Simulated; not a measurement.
MgB₂H₈: field gradients at two levels of theory

Cell: a computed structure from the Materials Project (it need not be an observed phase).

Space group I4_1/acd:1 (No. 142); a = 7.7332, c = 12.3631 Å.

```
site  Wyckoff  site symmetry       x       y       z
  Mg       8b           2.22  0.0000  0.0000  0.2500
   B      16e            .2.  0.2500  0.4671  0.1250
 H13      32g              1  0.2521  0.5614  0.0449
 H29      32g              1  0.3767  0.3735  0.1191
```

One atom of each set is listed; the run and its k-mesh use a cell of 44 atoms with edges of 8.25, 8.25, 8.25 Å.

First run. Method: Kohn–Sham DFT, PBE, plane waves and PAW, scalar-relativistic, 420 eV cutoff, Γ-centred 5×5×5 k-points, Fermi–Dirac smearing 0.02 eV.

```json
{"site": "Mg", "V_zz (10²¹ V/m²)": "-0.29", "η": "0.62"}
{"site": "B", "V_zz (10²¹ V/m²)": "0.38", "η": "0.01"}
{"site": "H13", "V_zz (10²¹ V/m²)": "1.66", "η": "0.21"}
{"site": "H29", "V_zz (10²¹ V/m²)": "1.77", "η": "0.19"}
```

Second run. The same atoms and settings, except that the functional is r2SCAN and the cutoff is 500 eV.

Task: What does the second run give?

Result: 

```
site   V_zz     η  change of V_zz
  Mg  -0.30  0.61           -0.01
   B   0.33  0.00           -0.05
 H13   1.66  0.21            0.00
 H29   1.77  0.20            0.00
```

The largest change of V_zz is on B, from 0.38 to 0.33.

The lattice is static: at room temperature BH₄ may turn and average the couplings of its hydrogen.

Of two timed runs behind this (inputs of 44 atoms), the shorter took 50 s of wall time and the longer 98 s, on one thread of Arm Neoverse V2. Launch command: `dft run input.yaml --threads 1 --pin off --max-ram 2560MiB --backend cpu --events-out ev --progress --plain --runs-dir out`. The hosts were shared, and the program was a development build.
